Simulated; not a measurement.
# Li3As: further runs on the relaxed cell

The task, for Li3As: relax it again with other functionals.

Computed with an electronic-structure code (DFT PBE, scalar-relativistic, plane waves, PAW, unless a step's input says otherwise).

1 further run of the same task is left out (set aside as unsound or not needed).

## 1. The starting structure

It takes space group P6_3/mmc (No. 194, hexagonal). Conventional cell: a = 4.364 Å, b = 4.364 Å, c = 7.792 Å, α = 90.00°, β = 90.00°, γ = 120.00°. Li (site symmetry -6m2) has 3 As at 2.52 Å and 6 Li at 2.83 Å as nearest neighbours. Li (site symmetry 3m) has 7 Li at 2.58 to 2.84 Å and 4 As at 2.61 to 2.83 Å as nearest neighbours. Around As (site symmetry -6m2) lie 11 Li at 2.52 to 2.83 Å.

As a file:

```cif
data_structure
_symmetry_space_group_name_H-M 'P6_3/mmc'
_symmetry_Int_Tables_number 194
_cell_length_a 4.3643
_cell_length_b 4.3643
_cell_length_c 7.7919
_cell_angle_alpha 90.000
_cell_angle_beta 90.000
_cell_angle_gamma 120.000
_cell_volume 128.53
loop_
_atom_site_label
_atom_site_type_symbol
_atom_site_symmetry_multiplicity
_atom_site_Wyckoff_symbol
_atom_site_fract_x
_atom_site_fract_y
_atom_site_fract_z
_atom_site_occupancy
Li1 Li 2 b 0.00000 0.00000 0.25000 1
Li2 Li 4 f 0.33333 0.66667 0.58463 1
As1 As 2 c 0.33333 0.66667 0.25000 1
```

This cell was relaxed beforehand with the same method: volume 16.07 Å³/atom, gap on the mesh 0.65 eV.

## 2. The cell under PBEsol

Contents of input.yaml:

```yaml
crystal:
  lattice:
    - [4.364316628, 0.0, 0.0]
    - [-2.182158314, 3.77960907, 0.0]
    - [0.0, 0.0, 7.7918538618]
  atoms:
    - { symbol: Li, position: [0.0, 0.0, 0.25] }
    - { symbol: Li, position: [0.0, 0.0, 0.75] }
    - { symbol: Li, position: [0.3333333333, 0.6666666667, 0.5846324291] }
    - { symbol: Li, position: [0.6666666667, 0.3333333333, 0.0846324291] }
    - { symbol: Li, position: [0.3333333333, 0.6666666667, 0.9153675709] }
    - { symbol: Li, position: [0.6666666667, 0.3333333333, 0.4153675709] }
    - { symbol: As, position: [0.3333333333, 0.6666666667, 0.25] }
    - { symbol: As, position: [0.6666666667, 0.3333333333, 0.75] }
basis:
  ecutwfc: 420
kpoints:
  mp_grid: { grid: [9, 9, 4] }
hamiltonian:
  xc: pbesol
scf:
  occupations: { method: gaussian, width: 0.02 }
output:
  forces: true
  stress: true
  eigenvalues: true
  write_density: true
  write_potential: true
  elf: true
  volumetric_format: npy
relax:
  adjacent_minimum: "off"
  f_tol: 0.005
  max_steps: 50
  cell: { stress_tol: 0.05 }
```

On the command line:

```
> dft run input.yaml --threads 2 --pin off --max-ram 5120MiB --backend cpu --events-out ev --progress --plain --runs-dir out
```

Log:

```text
Warning: RAYON_NUM_THREADS=2 ignored (pool sized by the plan → 2); use --threads N
Engine: dft, aarch64-unknown-linux-gnu
Pseudopotentials: kind: paw
Pseudopotential: Li, paw, valence charge 3, recommended cutoff 420 eV (normal), Li.paw
Pseudopotential: As, paw, valence charge 15, recommended cutoff 420 eV (normal), As.paw
Functional definition: PBEsol
  exchange = pbesol_x
  correlation = pbesol_c
Crystal: 8 atoms, lattice volume = 128.530 Å³
Basis set: ecut = 420 eV, 2517 PW (Γ), exchange–correlation on 60×60×108 points (8 copies of the dense FFT grid, shifted against one another)
Bands: 32, of which v1, the nominal top of the filled ones, is band 24 counted from 1 (23 counted from 0)
Symmetry: 24 space group operations
Space group: P63/mmc (ITA 194), of the structure as read, at distance tolerance 5.0e-5 Å
k-points: 36 of 324
Non-local potential: Li, projectors of the file, l = 0: 3, l = 1: 2, l = 2: 1
Non-local potential: As, projectors of the file, l = 0: 2, l = 1: 2, l = 2: 3, l = 3: 1
PAW form: soft (Blöchl's): semilocal exchange-correlation on the pseudo side does not see the compensation charge
PAW frozen core: As, regenerated for the run's functional, and the local potential with it (the file was generated under x = pbe(κ = 0.804, μ = 0.2195149727645171), c = pbe(β = 0.06672455060314922))
PAW one-centre angular grid: Li, 110 points (default); XC on 64 Gauss nodes
PAW one-centre angular grid: As, 590 points (default); XC on 64 Gauss nodes
Initial density: superposition of atomic densities (neutral atoms: chi_scale 0, normalization atom), corrected by the library's trained network
Initial wavefunctions: pseudopotential atomic-orbital guess
Functional: x = pbesol(κ = 0.804, μ = 0.12345679012345678), c = pbesol(β = 0.046)
SCF iter   1: F=—  HF=-10849.740874 eV  |F-HF|=—  |Δ(HF+E_count)|=         —  Δρ=2.21e-3  dr2=5.82e-3  ethr=1.77e-3  ⟨swp⟩=6.6  Hψ=4861  notcnv=0  defer=1
preconditioner: auto → Resta (q_TF=auto, 2.315 Å⁻¹)  ε∞=3.6  [insulator: Δε(μ)=0.560 eV  Ē_g=8.104 eV  σ=0.020 eV  W_gap=1.00  n_scr=22 (ndim 8)  ℏωp=13.1 eV  f_vac=0.000  D(μ)=0.00/eV (n_scr^D=0)  ε∞_Penn≈3.6]
SCF iter   2: F=—  HF=-10849.736003 eV  |F-HF|=—  |Δ(HF+E_count)|=   4.87e-3  Δρ=1.18e-3  dr2=2.50e-3  ethr=1.21e-5  ⟨swp⟩=2.0  Hψ=2492  notcnv=0  defer=95
SCF iter   3: F=—  HF=-10849.735142 eV  |F-HF|=—  |Δ(HF+E_count)|=   8.61e-4  Δρ=3.43e-4  dr2=1.20e-4  ethr=5.21e-6  ⟨swp⟩=2.0  Hψ=2113  notcnv=0  defer=95
SCF iter   4: F=—  HF=-10849.735138 eV  |F-HF|=—  |Δ(HF+E_count)|=   3.73e-6  Δρ=1.26e-4  dr2=2.44e-5  ethr=2.50e-7  ⟨swp⟩=2.1  Hψ=1343  notcnv=0  defer=95
SCF iter   5: F=—  HF=-10849.735146 eV  |F-HF|=—  |Δ(HF+E_count)|=   8.32e-6  Δρ=3.36e-5  dr2=2.18e-6  ethr=5.08e-8  ⟨swp⟩=2.0  Hψ=1705  notcnv=0  defer=95
SCF iter   6: F=—  HF=-10849.735144 eV  |F-HF|=—  |Δ(HF+E_count)|=   2.06e-6  Δρ=1.73e-5  dr2=3.60e-7  ethr=4.54e-9  ⟨swp⟩=2.0  Hψ=1705  notcnv=0  defer=95
SCF iter   7: F=-10849.735144 eV  HF=-10849.735144 eV  |F-HF|=1.71e-8  |Δ(HF+E_count)|=   3.24e-8  Δρ=3.67e-6  dr2=2.87e-8  ethr=2.08e-10  ⟨swp⟩=11.8  Hψ=6705  notcnv=0
SCF 1 converged in 7 iterations: F = -10849.735144 eV  dr2 = 2.87e-8
relax step   1: F+E_penalty+E_count = -10849.73514414 eV  Δ(F+E_penalty+E_count) = +0.000e0 eV  max|allowed force component| = 6.634e-3 eV/Å  Δτ_max = 0.0000 Å  P = -0.853 GPa  Ω = 128.530 Å³  (7 SCF iters, dr2 threshold 1.00e-7 eV, accepted)
Crystal: 8 atoms, lattice volume = 125.338 Å³
Basis set: ecut = 420 eV, 2419 PW (Γ), exchange–correlation on 60×60×108 points (8 copies of the dense FFT grid, shifted against one another)
Initial density: handed on by an earlier stage of this run
Initial wavefunctions: those handed on with the density
iter 1 solved again at ethr=9.42e-7 eV; its pass at ethr=3.10e-3 eV (dr2=4.52e-4 eV) is discarded
SCF iter   1: F=—  HF=-10849.743926 eV  |F-HF|=—  |Δ(HF+E_count)|=         —  Δρ=5.84e-4  dr2=5.12e-4  ethr=9.42e-7  ⟨swp⟩=2.1  Hψ=5729  notcnv=0
preconditioner: auto → Resta (q_TF=auto, 2.325 Å⁻¹)  ε∞=3.6  [insulator: Δε(μ)=0.543 eV  Ē_g=8.223 eV  σ=0.020 eV  W_gap=1.00  n_scr=22 (ndim 8)  ℏωp=13.3 eV  f_vac=0.000  D(μ)=0.00/eV (n_scr^D=0)  ε∞_Penn≈3.6]
SCF iter   2: F=—  HF=-10849.743793 eV  |F-HF|=—  |Δ(HF+E_count)|=   1.32e-4  Δρ=3.25e-4  dr2=1.91e-4  ethr=9.42e-7  ⟨swp⟩=1.2  Hψ=1163  notcnv=0
SCF iter   3: F=—  HF=-10849.743756 eV  |F-HF|=—  |Δ(HF+E_count)|=   3.77e-5  Δρ=6.49e-5  dr2=1.10e-5  ethr=3.98e-7  ⟨swp⟩=2.5  Hψ=1680  notcnv=0
SCF iter   4: F=—  HF=-10849.743755 eV  |F-HF|=—  |Δ(HF+E_count)|=   9.20e-7  Δρ=2.45e-5  dr2=1.33e-6  ethr=2.28e-8  ⟨swp⟩=2.0  Hψ=1773  notcnv=0
SCF iter   5: F=-10849.743754 eV  HF=-10849.743754 eV  |F-HF|=3.76e-8  |Δ(HF+E_count)|=   7.99e-7  Δρ=9.37e-6  dr2=1.33e-7  ethr=1.67e-9  ⟨swp⟩=8.4  Hψ=8102  notcnv=0
SCF 2 converged in 5 iterations: F = -10849.743754 eV  dr2 = 1.33e-7
relax step   2: F+E_penalty+E_count = -10849.74375411 eV  Δ(F+E_penalty+E_count) = -8.610e-3 eV  max|allowed force component| = 1.024e-2 eV/Å  Δτ_max = 0.0016 Å  P = +0.026 GPa  Ω = 125.338 Å³  energy of the carried Pulay correction = +2.029e-4 eV  (5 SCF iters, dr2 threshold 8.00e-7 eV, accepted)
Crystal: 8 atoms, lattice volume = 125.373 Å³
Basis set: ecut = 420 eV, 2443 PW (Γ), exchange–correlation on 60×60×108 points (8 copies of the dense FFT grid, shifted against one another)
iter 1 solved again at ethr=5.29e-8 eV; its pass at ethr=3.10e-3 eV (dr2=2.54e-5 eV) is discarded
SCF iter   1: F=—  HF=-10849.743759 eV  |F-HF|=—  |Δ(HF+E_count)|=         —  Δρ=1.46e-4  dr2=2.58e-5  ethr=5.29e-8  ⟨swp⟩=2.0  Hψ=5402  notcnv=0
preconditioner: auto → Resta (q_TF=auto, 2.325 Å⁻¹)  ε∞=3.6  [insulator: Δε(μ)=0.557 eV  Ē_g=8.225 eV  σ=0.020 eV  W_gap=1.00  n_scr=22 (ndim 8)  ℏωp=13.3 eV  f_vac=0.000  D(μ)=0.00/eV (n_scr^D=0)  ε∞_Penn≈3.6]
SCF iter   2: F=—  HF=-10849.743761 eV  |F-HF|=—  |Δ(HF+E_count)|=   1.97e-6  Δρ=7.93e-5  dr2=8.38e-6  ethr=5.29e-8  ⟨swp⟩=1.0  Hψ=1154  notcnv=0
SCF iter   3: F=—  HF=-10849.743758 eV  |F-HF|=—  |Δ(HF+E_count)|=   3.53e-6  Δρ=6.84e-6  dr2=9.34e-8  ethr=1.75e-8  ⟨swp⟩=2.1  Hψ=1411  notcnv=0
SCF iter   4: F=—  HF=-10849.743757 eV  |F-HF|=—  |Δ(HF+E_count)|=   3.34e-7  Δρ=4.26e-6  dr2=2.81e-8  ethr=1.71e-11  ⟨swp⟩=6.7  Hψ=5565  notcnv=0
SCF iter   5: F=-10849.743757 eV  HF=-10849.743757 eV  |F-HF|=1.55e-10  |Δ(HF+E_count)|=   1.52e-9  Δρ=1.12e-6  dr2=1.67e-9  ethr=1.71e-11  ⟨swp⟩=4.0  Hψ=5707  notcnv=0
SCF 3 converged in 5 iterations: F = -10849.743757 eV  dr2 = 1.67e-9
relax step   3: F+E_penalty+E_count = -10849.74375750 eV  Δ(F+E_penalty+E_count) = -3.384e-6 eV  max|allowed force component| = 1.044e-2 eV/Å  Δτ_max = 0.0039 Å  P = +0.004 GPa  Ω = 125.373 Å³  energy of the carried Pulay correction = +2.007e-4 eV  (5 SCF iters, dr2 threshold 8.23e-9 eV, accepted)
Crystal: 8 atoms, lattice volume = 125.410 Å³
iter 1 solved again at ethr=1.66e-8 eV; its pass at ethr=3.10e-3 eV (dr2=7.96e-6 eV) is discarded
SCF iter   1: F=—  HF=-10849.743815 eV  |F-HF|=—  |Δ(HF+E_count)|=         —  Δρ=7.87e-5  dr2=8.11e-6  ethr=1.66e-8  ⟨swp⟩=2.0  Hψ=5405  notcnv=0
preconditioner: auto → Resta (q_TF=auto, 2.325 Å⁻¹)  ε∞=3.6  [insulator: Δε(μ)=0.551 eV  Ē_g=8.224 eV  σ=0.020 eV  W_gap=1.00  n_scr=22 (ndim 8)  ℏωp=13.3 eV  f_vac=0.000  D(μ)=0.00/eV (n_scr^D=0)  ε∞_Penn≈3.6]
SCF iter   2: F=—  HF=-10849.743814 eV  |F-HF|=—  |Δ(HF+E_count)|=   8.76e-7  Δρ=4.19e-5  dr2=2.62e-6  ethr=1.66e-8  ⟨swp⟩=1.3  Hψ=1347  notcnv=0
SCF iter   3: F=—  HF=-10849.743813 eV  |F-HF|=—  |Δ(HF+E_count)|=   6.90e-7  Δρ=4.09e-6  dr2=3.92e-8  ethr=5.45e-9  ⟨swp⟩=2.1  Hψ=1427  notcnv=0
SCF iter   4: F=—  HF=-10849.743813 eV  |F-HF|=—  |Δ(HF+E_count)|=   3.75e-8  Δρ=2.27e-6  dr2=9.23e-9  ethr=1.88e-11  ⟨swp⟩=6.2  Hψ=5427  notcnv=0
SCF iter   5: F=-10849.743813 eV  HF=-10849.743813 eV  |F-HF|=8.37e-11  |Δ(HF+E_count)|=   1.09e-9  Δρ=7.85e-7  dr2=8.92e-10  ethr=1.88e-11  ⟨swp⟩=5.9  Hψ=4711  notcnv=0
SCF 4 converged in 5 iterations: F = -10849.743813 eV  dr2 = 8.92e-10
relax step   4: F+E_penalty+E_count = -10849.74381318 eV  Δ(F+E_penalty+E_count) = -5.568e-5 eV  max|allowed force component| = 3.738e-6 eV/Å  Δτ_max = 0.0020 Å  P = -0.001 GPa  Ω = 125.410 Å³  energy of the carried Pulay correction = +1.983e-4 eV  (5 SCF iters, dr2 threshold 9.04e-9 eV, accepted)
Initial wavefunctions: pseudopotential atomic-orbital guess (no wavefunctions were taken with the density)
iter 1 solved again at ethr=9.38e-7 eV; its pass at ethr=3.10e-3 eV (dr2=4.50e-4 eV) is discarded
SCF iter   1: F=—  HF=-10849.743616 eV  |F-HF|=—  |Δ(HF+E_count)|=         —  Δρ=1.01e-5  dr2=3.11e-8  ethr=9.38e-7  ⟨swp⟩=2.4  Hψ=6657  notcnv=0
eigensolver tolerance schedule: the retry pair's looser diagonalisation over-reported the residual by 14452.47 of it (diagonalisation noise at an unbounded share of the residual, at the tolerance the schedule requests for it); recorded, not acted on — ethr = c·dr2/N_el stays at c = 1.0e-1
SCF iter   2: F=—  HF=-10849.743616 eV  |F-HF|=—  |Δ(HF+E_count)|=   9.15e-7  Δρ=6.54e-6  dr2=2.31e-8  ethr=6.49e-11  ⟨swp⟩=2.3  Hψ=2038  notcnv=0
SCF iter   3: F=—  HF=-10849.743616 eV  |F-HF|=—  |Δ(HF+E_count)|=   9.60e-9  Δρ=2.64e-6  dr2=3.02e-9  ethr=4.82e-11  ⟨swp⟩=2.0  Hψ=1437  notcnv=0
SCF iter   4: F=—  HF=-10849.743616 eV  |F-HF|=—  |Δ(HF+E_count)|=  5.07e-10  Δρ=4.41e-7  dr2=1.29e-10  ethr=6.29e-12  ⟨swp⟩=2.0  Hψ=1512  notcnv=0
SCF iter   5: F=-10849.743616 eV  HF=-10849.743616 eV  |F-HF|=3.64e-12  |Δ(HF+E_count)|=  4.73e-11  Δρ=4.60e-8  dr2=2.97e-12  ethr=1.00e-12  ⟨swp⟩=5.0  Hψ=4093  notcnv=0
SCF 5 converged in 5 iterations: F = -10849.743616 eV  dr2 = 2.97e-12
relax step   5: F+E_penalty+E_count = -10849.74361555 eV  Δ(F+E_penalty+E_count) = +1.976e-4 eV  max|allowed force component| = 4.796e-6 eV/Å  Δτ_max = 0.0000 Å  P = -0.001 GPa  Ω = 125.410 Å³  stress off target by 1.42e-3 GPa  SCF on the basis re-selected at this cell (its energy is not comparable with the rows above)  (5 SCF iters)
basis re-selected at this cell: Δ(F+E_penalty+E_count) = +1.976e-4 eV, ΔP = -0.000 GPa vs the last step (what re-selecting the basis moved, of the pressure what is left beyond the Pulay correction that the steps carried, after the strain that the cell walked since its last selection, with what the two solves' SCF thresholds leave and, on support functions, any second-order correction that the steps lacked; it is no measure of the basis error at this ecutwfc). This SCF's stress stands 1.42e-3 GPa from its target on what of the cell is left free (relax.cell.stress_tol is 5.00e-2 GPa) and its largest allowed force component is 4.80e-6 eV/Å (relax.f_tol is 5.00e-3 eV/Å): within both
SCF converged after 5 iterations
Free energy (F): -10849.743616 eV
Harris-Foulkes:  -10849.743616 eV  (|F-HF|=3.64e-12)
Internal energy: -10849.743616 eV  (E = F + TS)
E sigma→0 (E₀):  -10849.743616 eV
Fermi energy:    4.714327 eV
--- Per-component energies (eV) ---
  E_band       = -1066.968200
  E_kinetic    = 342.001734
  E_local      = -4983.534796  (includes V_loc(G=0)·N_el)
  E_nonlocal   = -1534.548643
  E_hartree    = 2481.725487
  E_xc         = -223.032829
  E_vxc        = -243.891077  (∫ρ·V_xc dr)
  E_paw        = -3705.101181  (= ΣΔE_a)
  E_vpaw       = 389.553404  (= ΣTr[D̂ρ^β])
  E_aug_tail   = 0.000113  (compensation charges beyond the density's cutoff)
  E_ewald      = -3229.186358
  E_core_change = 1.932857  (= ΣΔE_core)
  E_smearing   = -0.000000  (= −TS)
  E_closure    = 0.000000  (closes the sum)
  Σ components = -10849.743616   (vs F -10849.743616, Δ=0.00e0)
--- Forces (eV/Å), atoms counted from 1 ---
  atom   1  Li    -0.00000000    -0.00000000     0.00000000
  atom   2  Li     0.00000000     0.00000000     0.00000000
  atom   3  Li     0.00000000    -0.00000000    -0.00000480
  atom   4  Li     0.00000000     0.00000000    -0.00000480
  atom   5  Li     0.00000000    -0.00000000     0.00000480
  atom   6  Li    -0.00000000     0.00000000     0.00000480
  atom   7  As     0.00000000    -0.00000000     0.00000000
  atom   8  As     0.00000000     0.00000000     0.00000000
  max |Σ_I F_I| component: 1.39e-17 eV/Å
--- Stress (GPa, compression-positive) ---
       -0.000553       0.000000       0.000000
        0.000000      -0.000553       0.000000
        0.000000       0.000000      -0.001419
  P = ⅓ Tr σ = -0.0008 GPa (-0.008 kbar)
--- Band table (eV; the first three rows and the last of 36) ---
  k-point 0: bands = ["-40.6613", "-40.6386", "-40.6371", "-40.6148", "-40.3452", "-40.3450", "-29.6002", "-29.5999", "-29.5895", "-29.5895", "-29.5893", "-29.5893", "-29.5815", "-29.5815", "-29.5815", "-29.5815", "-5.5291", "-5.2012", "1.0099", "3.8551", "3.9992", "3.9992", "4.4388", "4.4388", "6.2338", "8.0390", "8.1570", "8.2122", "8.2122", "8.5630", "8.5630", "9.9720"]
  k-point 1: bands = ["-40.6595", "-40.6468", "-40.6290", "-40.6165", "-40.3451", "-40.3450", "-29.6001", "-29.5999", "-29.5895", "-29.5895", "-29.5894", "-29.5894", "-29.5815", "-29.5815", "-29.5815", "-29.5815", "-5.4859", "-5.2547", "1.2831", "3.1164", "4.0616", "4.0616", "4.3737", "4.3737", "6.9425", "8.0012", "8.1134", "8.1134", "8.3722", "8.3853", "8.3853", "10.1054"]
  k-point 2: bands = ["-40.6543", "-40.6543", "-40.6215", "-40.6215", "-40.3451", "-40.3451", "-29.6000", "-29.6000", "-29.5894", "-29.5894", "-29.5894", "-29.5894", "-29.5815", "-29.5815", "-29.5815", "-29.5815", "-5.3753", "-5.3753", "2.0442", "2.0442", "4.2161", "4.2161", "4.2161", "4.2161", "7.6264", "7.6264", "8.1365", "8.1365", "8.1365", "8.1365", "9.4448", "9.4448"]
  k-point 35: bands = ["-40.6478", "-40.6478", "-40.6266", "-40.6266", "-40.3459", "-40.3459", "-29.6000", "-29.6000", "-29.5895", "-29.5895", "-29.5895", "-29.5895", "-29.5811", "-29.5811", "-29.5807", "-29.5807", "-4.9605", "-4.9605", "1.6010", "1.6010", "2.0291", "2.0291", "3.1692", "3.1692", "6.8887", "6.8887", "8.0219", "8.0219", "10.9454", "10.9454", "11.0841", "11.0841"]
--- Relaxed structure (4 steps of the walk, 4 accepted, 1 SCFs on fresh bases) ---
  F+E_penalty+E_count = -10849.74361555 eV   max|allowed force component| = 4.796e-6 eV/Å   (the final SCF, on the basis selected at the relaxed cell)
  cell:  # Å, volume = 125.4104 Å³
    - [4.328687798512586, 0.0, 0.0]
    - [-2.164343899256293, 3.748753598563635, 0.0]
    - [0.0, 0.0, 7.728413827237547]
  atoms:
    - { symbol: Li, position: [2.6467434691357953e-33, 4.997914472456552e-33, 0.25] }
    - { symbol: Li, position: [-2.409349623319239e-33, -5.125303966231994e-33, 0.7500000000000001] }
    - { symbol: Li, position: [0.33333333333333337, 0.6666666666666667, 0.5846784184924898] }
    - { symbol: Li, position: [0.6666666666666667, 0.33333333333333337, 0.0846784184924898] }
    - { symbol: Li, position: [0.33333333333333337, 0.6666666666666667, 0.9153215815075102] }
    - { symbol: Li, position: [0.6666666666666667, 0.33333333333333337, 0.4153215815075102] }
    - { symbol: As, position: [0.33333333333333337, 0.6666666666666667, 0.25] }
    - { symbol: As, position: [0.6666666666666667, 0.33333333333333337, 0.7500000000000001] }
```

Run time: 25 s. Hardware: 2 threads of Arm Neoverse V2, shared host; peak memory 0.46 GiB.

Step by step:

| step | energy from step 1 (eV/cell) | largest force component (eV/Å) | pressure (GPa) | volume (Å³) |
| --- | --- | --- | --- | --- |
| 1 | 0.0000 | 0.0066 | -0.85 | 128.53 |
| 2 | -0.0086 | 0.0102 | 0.03 | 125.34 |
| 3 | -0.0086 | 0.0104 | 0.00 | 125.37 |
| 4 | -0.0087 | 0.0000 | 0.00 | 125.41 |
| 5 | -0.0085 | 0.0000 | 0.00 | 125.41 |

Step 1 is the start. Step 5 repeats the geometry before it on a plane-wave basis chosen anew for that cell, so its energy need not be comparable with the rows above.

|  | before | after | change |
| --- | --- | --- | --- |
| a (Å) | 4.364 | 4.329 | -0.8 % |
| b (Å) | 4.364 | 4.329 | -0.8 % |
| c (Å) | 7.792 | 7.728 | -0.8 % |
| volume (Å³/atom) | 16.07 | 15.68 | -2.4 % |
| shortest distance (Å) | 2.520 | 2.499 | -0.8 % |
| space group (0.01 Å) | P6_3/mmc | P6_3/mmc | same |

Forces and stress were held to the start's 24 operations: a distortion of lower symmetry was not tested.

Density in a lattice plane of the grid's cell (edges 4.33 and 7.73 Å, at 0.333 of the third edge), which holds Li and As.

Ten even steps from ' ' (0.04 e/Å³) to '@' (27.35 e/Å³):
```
                            
                            
                            
                ..----      
                --@@##::    
                ..----      
                            
                            
                            
                            
                  ....      
                  ::..      
                            
                            
                            
                            
                            
                  ::..      
                  ....      
                            
```
Columns run along the first of these edges and rows up along the second, over one cell in 14 and 20 even steps from the bottom left corner. Atoms in the plane (fractional): Li at (0.67, 0.08), Li at (0.67, 0.42), As at (0.67, 0.75).

ELF in the same plane.

Ten even steps from '0' (0.01) to '9' (1.00):
```
21001245544553
42112567777776
63124677666677
64225776422567
74225776211367
64225776423567
63124677666677
42112567777776
21001245444443
11111110010001
23333200598201
45655410699402
66776530143004
67777642000035
77777653111245
67777642000035
66776530143004
45655410699402
23332100599200
11111110000001
```
Columns run along the first of these edges and rows up along the second, over one cell in 14 and 20 even steps from the bottom left corner. Atoms in the plane (fractional): Li at (0.67, 0.08), Li at (0.67, 0.42), As at (0.67, 0.75).

Both are smooth fields of the valence electrons: close to the nuclei they are not physical.

Outside the cores ELF peaks at 0.76 on the Li–As line, 1.3 Å from Li; 0.76 beside As, off the lines to its neighbours, 1.3 Å from As.

(Part 1 of 3 ends here.)
